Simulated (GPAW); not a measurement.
# Se (P3_121) in GPAW: further runs, part 2 of 2

GPAW 26.7.0. Earlier steps stand in the parts before.

### 5 Relaxation of cell and atoms, LDA

run.py reads:

```python
from ase import Atoms
from ase.filters import FrechetCellFilter
from ase.io import write
from ase.optimize import LBFGS
from gpaw import GPAW, PW

atoms = Atoms(['Se', 'Se', 'Se'],
              cell=[[4.3662, 0.0, 0.0],
                    [-2.1831, 3.781240118, 0.0],
                    [0.0, 0.0, 4.9536]],
              scaled_positions=[[0.7746, 0.7746, 0.0],
                                [0.0, 0.2254, 0.6666666667],
                                [0.2254, 0.0, 0.3333333333]],
              pbc=True)

calc = GPAW(mode=PW(600),
            xc='LDA',
            kpts={'size': (7, 7, 6), 'gamma': True},
            occupations={'name': 'fermi-dirac', 'width': 0.05},
            nbands=19,
            convergence={'density': 1e-05, 'forces': 0.0001},
            maxiter=150,
            txt='gpaw.txt')
atoms.calc = calc
opt = LBFGS(FrechetCellFilter(atoms), trajectory='relax.traj', logfile='-')
done = opt.run(fmax=0.01, steps=100)
calc.write('gs.gpw')
write('result.traj', atoms)
print('Converged:', done)
print('Cell:', atoms.cell.cellpar().round(4))
print('Volume:', round(atoms.get_volume(), 4))
print(atoms.get_scaled_positions().round(5))
```

Potentials or basis: the program's PAW data sets (release 1.2.1) made for this functional, pw.

Launch:

```sh
OMP_NUM_THREADS=1 python run.py
```

Results (log left out):

```yaml
Free_energy: -12.4720 eV
Relaxed_volume: 22.94 Å³/atom
Relaxed_cell: a = 3.938 Å, b = 3.938 Å, c = 5.124 Å, α = 90.00°, β = 90.00°, γ = 120.00°
Space_group_after_relaxing_to_0.05_Å: P3_121 (No. 152)
Energy_gained_by_relaxing: 52.8 meV/atom
Ionic_steps: 11
Pressure_after_relaxing: 0.0 GPa
Largest_force_after_relaxing: 0.003 eV/Å
Band_gap_on_the_k_mesh: 0.81 eV, indirect (least direct gap 1.01 eV)
```

Forces in eV/Å, atoms in the order of the input:
```
Se   0.002  0.003  0.000
Se   0.002 -0.003  0.000
Se  -0.003  0.000  0.000
```

Step by step:
```
step  energy change (eV)  largest force (eV/Å)  pressure (GPa)  volume (Å³)
   1              0.0000                0.2396           -1.23        81.78
   2             -0.0048                0.2158           -1.29        81.54
   3             -0.1088                0.1865           -1.28        72.61
   4             -0.1168                0.1937           -0.27        69.79
   5             -0.1203                0.1702           -0.17        69.83
   6             -0.1422                0.1925            1.29        69.57
   7             -0.1456                0.1354            1.31        68.94
   8             -0.1526                0.0522            0.97        68.40
   9             -0.1579                0.0137            0.25        68.42
  10             -0.1584                0.0132            0.00        68.71
  11             -0.1585                0.0030           -0.01        68.81
```

Final structure:
```yaml
crystal:
  lattice:
    - [3.93761, 0.00000, 0.00000]
    - [-1.96881, 3.41007, 0.00000]
    - [0.00000, 0.00000, 5.12441]
  atoms:
    - { symbol: Se, position: [0.74333, 0.74333, 0.00000] }
    - { symbol: Se, position: [0.00000, 0.25667, 0.66667] }
    - { symbol: Se, position: [0.25667, 0.00000, 0.33333] }
```

Levels at points of the mesh, in eV from the valence-band top:
```
           k point  band 6  band 7  band 8  band 9  band 10  band 11  band 12  band 13
(0.00, 0.00, 0.00)   -3.32   -1.88   -1.88   -0.62     1.41     1.41     2.09     6.31
(0.00, 0.00, 0.50)   -3.08   -1.41   -1.22   -1.22     0.81     0.81     0.82     5.36
```

Caveat: the real-space grid changes only in steps as the cell moves; the volume moved by over 15 % at a fixed basis, so the end points are rough; an odd mesh through Γ misses points on the zone boundary, where band edges often lie; the volume moved by -16 % from the deposited cell, more than functionals usually miss. Zero-point motion and thermal expansion aren't in these numbers.

### 6 Relaxation of cell and atoms, PBEsol

run.py, as its differences from that of step 5:

```diff
@@ -3,4 +3,6 @@
 from ase.io import write
-from ase.optimize import LBFGS
-from gpaw import GPAW, PW
+from ase.optimize import BFGS
+from gpaw import GPAW, PW, setup_paths
+
+setup_paths.insert(0, '.')
 
@@ -16,3 +18,3 @@
 calc = GPAW(mode=PW(600),
-            xc='LDA',
+            xc='PBEsol',
             kpts={'size': (7, 7, 6), 'gamma': True},
@@ -24,4 +26,4 @@
 atoms.calc = calc
-opt = LBFGS(FrechetCellFilter(atoms), trajectory='relax.traj', logfile='-')
-done = opt.run(fmax=0.01, steps=100)
+opt = BFGS(FrechetCellFilter(atoms), trajectory='relax.traj', logfile='-')
+done = opt.run(fmax=0.02, steps=100)
 calc.write('gs.gpw')
```

Potentials or basis: PAW data sets generated in the run's folder for this functional, pw.

Launch:

```sh
gpaw-setup -f PBEsol Se
OMP_NUM_THREADS=1 python run.py
```

Results (log left out):

| Quantity | Value |
| --- | --- |
| Free energy | -11.5165 eV |
| Relaxed volume | 24.00 Å³/atom |
| Relaxed cell | a = 4.026 Å, b = 4.026 Å, c = 5.129 Å, α = 90.00°, β = 90.00°, γ = 120.00° |
| Space group after relaxing (to 0.05 Å) | P3_121 (No. 152) |
| Energy gained by relaxing | 25.5 meV/atom |
| Ionic steps | 14 |
| Pressure after relaxing | -0.1 GPa |
| Largest force after relaxing | 0.012 eV/Å |
| Band gap on the k mesh | 0.89 eV, indirect (least direct gap 1.11 eV) |

Forces on the atoms (eV/Å):
```
Se   0.006  0.010  0.000
Se   0.006 -0.010  0.000
Se  -0.012  0.000  0.000
```

Step by step:
```tsv
step	energy change (eV)	largest force (eV/Å)	pressure (GPa)	volume (Å³)
1	0.0000	0.3101	0.21	81.78
2	-0.0042	0.2328	-0.11	81.82
3	-0.0120	0.0092	-1.06	81.75
4	-0.0146	0.0440	-1.27	81.49
5	-0.0273	0.1950	-1.82	79.65
6	-0.0473	0.2940	-1.84	75.79
7	-0.0576	0.2738	-0.77	71.74
8	-0.0629	0.2145	-0.59	72.26
9	-0.0695	0.0179	0.55	72.41
10	-0.0703	0.0170	0.44	72.14
11	-0.0718	0.0470	0.29	71.87
12	-0.0746	0.0684	0.02	71.63
13	-0.0759	0.0475	-0.09	71.76
14	-0.0764	0.0120	-0.05	71.99
```

Final structure:
```cif
data_structure
_symmetry_space_group_name_H-M 'P 1'
_symmetry_Int_Tables_number 1
_cell_length_a 4.0257
_cell_length_b 4.0257
_cell_length_c 5.1293
_cell_angle_alpha 90.000
_cell_angle_beta 90.000
_cell_angle_gamma 120.000
_cell_volume 71.99
loop_
_atom_site_label
_atom_site_type_symbol
_atom_site_fract_x
_atom_site_fract_y
_atom_site_fract_z
_atom_site_occupancy
Se1 Se 0.74988 0.74988 0.00000 1
Se2 Se 0.00000 0.25012 0.66667 1
Se3 Se 0.25012 0.00000 0.33333 1
```

Levels at points of the mesh, in eV from the valence-band top:
| k point | band 5 | band 6 | band 7 | band 8 | band 9 | band 10 | band 11 | band 12 | band 13 | band 14 |
| --- | --- | --- | --- | --- | --- | --- | --- | --- | --- | --- |
| (0.00, 0.00, 0.00) | -3.41 | -3.41 | -1.87 | -1.87 | -0.54 | 1.44 | 1.44 | 2.06 | 6.30 | 6.30 |
| (0.00, 0.00, 0.50) | -3.09 | -3.09 | -1.38 | -1.31 | -1.31 | 0.89 | 0.89 | 0.89 | 5.52 | 6.96 |

Caveat: the real-space grid changes only in steps as the cell moves; an odd mesh through Γ misses points on the zone boundary, where band edges often lie; the volume moved by -12 % from the deposited cell, more than functionals usually miss.

### 7 Overview

```csv
task,level,potentials or basis,cell,smearing,optimizer,fmax,max steps,convergence,gap on the mesh (eV),pressure (GPa),relaxed volume (Å³/atom),largest force (eV/Å)
electron localisation function,LDA,"the program's PAW data sets (release 1.2.1) made for this functional, pw",cell strained at random at fixed volume,fermi-dirac 0.1 eV,-,-,-,-,0.99,-1.0,-,0.32
single point,PBE,"GPAW PAW data sets (gpaw-data 1.2.1), pw",as given,gaussian 0.011 eV,-,-,-,-,1.21,2.8,-,0.42
relaxation of cell and atoms,PBE,"GPAW PAW data sets (gpaw-data 1.2.1), pw",relaxed,fermi-dirac 0.05 eV,BFGS,0.01 eV/Å,40,density=1e-05 forces=0.0001,1.18,0.0,29.65,-
relaxation of cell and atoms,LDA,"the program's PAW data sets (release 1.2.1) made for this functional, pw",relaxed,fermi-dirac 0.05 eV,LBFGS,0.01 eV/Å,100,density=1e-05 forces=0.0001,0.81,0.0,22.94,-
relaxation of cell and atoms,PBEsol,"PAW data sets generated in the run's folder for this functional, pw",relaxed,fermi-dirac 0.05 eV,BFGS,0.02 eV/Å,100,density=1e-05 forces=0.0001,0.89,-0.1,24.00,0.01
```

Alike in all rows: no spin polarisation; k mesh 7 × 7 × 6; cutoff (eV) 600.

Caveats: an odd mesh through Γ misses points on the zone boundary, where band edges often lie; the real-space grid changes only in steps as the cell moves (some runs); the volume moved by over 15 % at a fixed basis, so the end points are rough (some runs); the volume moved by -16 % from the deposited cell, more than functionals usually miss (some runs); the volume moved by -12 % from the deposited cell, more than functionals usually miss (some runs).

Total energies depend on the potentials used, so only differences within one code and one set of settings carry meaning.
